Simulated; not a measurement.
CsCl: Br on a Cl site

Theory: DFT PBE, scalar-relativistic, plane waves, PAW. Settings: 420 eV cutoff, 2×2×2 k-mesh, Gaussian smearing of 0.01 eV, collinear spin in charge +1, -1 alone.

Host crystal, relaxed:

```
Cs Cl
1.0
     4.20293    0.00000    0.00000
     0.00000    4.20293    0.00000
     0.00000    0.00000    4.20293
Cs Cl
1 1
Direct
  0.00000 0.00000 0.00000
  0.50000 0.50000 0.50000
```

Supercell of 32 atoms, rows in host cell vectors: 0 -2 2; 2 -2 0; 2 0 2. Atoms relax at the host's cell, keeping the symmetry that the supercell leaves at the site. The cell is small, so energies carry finite-size errors of tenths of an eV. The host's Kohn–Sham gap is 5.02 eV. Atoms are taken from and returned to the elements' standard states. Charged cells are corrected for image charges with the computed static dielectric tensor (mean 10.2) and aligned with the host's potential at far atoms (alignment terms reach 0.07 eV; the program doubts the alignment in some charges, where it is up to 0.06 eV). No band-filling term is added, and the Fermi level counts from the host's valence band top.

Spin-orbit coupling is left out, which matters for the bands and energies of heavy elements.

Defect: Br on a Cl site at (0.500, 0.500, 0.500) of the host cell.

Q: What is the formation energy of the neutral defect?

A: 0.44 eV.

Q: Does the neutral defect carry a moment, and how do its surroundings relax?

A: The neutral run had no spin polarisation, so a moment wasn't tested. The nearest neighbours before are 8 Cs at 3.64 Å; after relaxation the atoms near the site are 8 Cs at 3.67 Å; the largest move is 0.03 Å.

Q: Charges +1, 0, -1 were computed. Which is stable where in the gap?

A: Among the charges computed the stable one is 0 at the valence band top and stays so across the gap. In charge +1, -1 the extra carrier would gain by moving to a band edge of the host, so it isn't bound in the gap. In charge +1, -1 the cell has partly filled bands: a level of the defect may be part filled, the carrier may sit in the host's bands, or levels may cross between the k points, so transitions that involve it are doubtful. Levels between neighbouring charges: (+1/0) -0.10 eV, (0/-1) 5.56 eV.

Run times: 7 of the runs behind this took 4.6 s to 2 min of wall time each (median 11 s), on 1 to 4 threads of Intel Xeon at 2.8 GHz (Skylake/Cascade Lake), where recorded. Of these: PBE single point, 7.7 s on 4 threads; PBE relaxation (3 runs), 20 s to 2 min each on 4 threads. Launch command of the longest: `dft run input.yaml --threads 4 --pin off --max-ram 6144MiB --backend cpu --events-out ev --progress --plain --runs-dir out`. The times give a sense of scale, and aren't a controlled comparison. Some machines were shared, and the program was a development build.
